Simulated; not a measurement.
## How far is PAW off for LiMoO$_{2}$?

```
Li Mo O
1.0
     1.38464    0.79942    5.34983
    -1.38464    0.79942    5.34983
     0.00000   -1.59884    5.34983
Li Mo O
1 1 2
Direct
  0.50000 0.50000 0.50000
  0.00000 0.00000 0.00000
  0.24639 0.24639 0.24639
  0.75361 0.75361 0.75361
```

Atoms are numbered in the order listed.

Structure from Materials Project entry mp-19338 (possibly hypothetical), not relaxed further.

Spin polarisation is left out, and whether a magnetic state lies lower isn't shown here.

Methods: DFT, r2SCAN, PAW with the program's default frozen-core files, scalar-relativistic; DFT, r2SCAN, all-electron LAPW, scalar-relativistic.

For PAW: a Γ-centred 15×15×15 k mesh, Fermi–Dirac smearing of 0.05 eV, cutoff 500 eV, no spin polarisation; the PAW files were made with PBE, and the program remakes their frozen cores for this functional. LAPW targets a basis error of 1 meV/atom. The runs share mesh, smearing and spin set-up. Plane-wave (PAW) pressures include the program's estimate of the Pulay term.

Stress and pressure are positive in compression.

Levels count from the Fermi level.

PAW results:

```
                       quantity     PAW
                 pressure (GPa)   -0.53
                stress xx (GPa)   -0.26
                stress zz (GPa)   -1.06
          force on O3, z (eV/Å)   0.144
 highest filled level at L (eV)  -2.905
   lowest empty level at L (eV)   2.784
highest filled level at S2 (eV)  -0.097
  lowest empty level at S2 (eV)   0.185
 highest filled level at Γ (eV)  -0.523
   lowest empty level at Γ (eV)   3.077
```

Task: What does full-potential LAPW give for the same quantities?

Result: 
| quantity | LAPW |
| --- | --- |
| pressure (GPa) | -0.59 |
| stress xx (GPa) | -0.28 |
| stress zz (GPa) | -1.22 |
| force on O3, z (eV/Å) | 0.154 |
| highest filled level at L (eV) | -2.903 |
| lowest empty level at L (eV) | 2.785 |
| highest filled level at S2 (eV) | -0.098 |
| lowest empty level at S2 (eV) | 0.185 |
| highest filled level at Γ (eV) | -0.520 |
| lowest empty level at Γ (eV) | 3.077 |

Of two timed runs behind this (inputs of 4 atoms), the shorter took 53 s of wall time and the longer 3.3 min, on one thread of Arm Neoverse V2. Launch command: `dft run input.yaml --threads 1 --pin off --max-ram 4096MiB --backend cpu --events-out ev --progress --plain --runs-dir out`. The hosts were shared with other jobs. The program was a development build.
